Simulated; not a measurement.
HgS:

```
Hg S
1.0
     0.00000    2.79076    2.79076
     2.79076    0.00000    2.79076
     2.79076    2.79076    0.00000
Hg S
1 1
Direct
  0.00000 0.00000 0.00000
  0.50000 0.50000 0.50000
```

Measurements of this composition are mostly on another form, of space group No. 152.

```yaml
Program: an electronic-structure code
Task: relaxation of cell and atoms
Functional: PBEsol
Dispersion: D3(BJ)
Potentials_or_basis: all-electron LAPW, scalar-relativistic
Basis_error_allowed: 0.001 eV/atom
k_mesh: 8 × 8 × 8
Occupations: fermi-dirac, width 0.05 eV
Spin: no spin polarisation
```

At the start: volume 21.74 Å³/atom.

Question: How do energy, volume and symmetry change on relaxing?

Answer: Over 6 steps the energy falls by 55.5 meV/atom and the volume is 19.57 Å³/atom (-10.0 %); space group Fm-3m (No. 225, to 0.05 Å).

The path:
```tsv
step	energy change (eV)	largest force (eV/Å)	volume (Å³)
1	0.0000	0.0000	43.47
2	-0.0875	0.0000	37.42
3	-0.1098	0.0000	39.53
4	-0.1109	0.0000	39.17
5	-0.1109	0.0000	39.13
6	-0.1109	0.0000	39.13
```

Final structure:
```
Hg S
1.0
     0.00000    2.69468    2.69468
     2.69468    0.00000    2.69468
     2.69468    2.69468    0.00000
Hg S
1 1
Direct
  0.00000 0.00000 0.00000
  0.50000 0.50000 0.50000
```

Time and hardware: the PBEsol+D3(BJ) cell relaxation behind this (2 atoms in its input) took 24 s of wall time on one thread of Arm Neoverse V1, with a peak memory of 0.3 GiB. The command was `dft run input.yaml --threads 1 --pin off --max-ram 3072MiB --backend cpu --events-out ev --progress --plain --runs-dir out`. The host was shared, and the program was a development build.
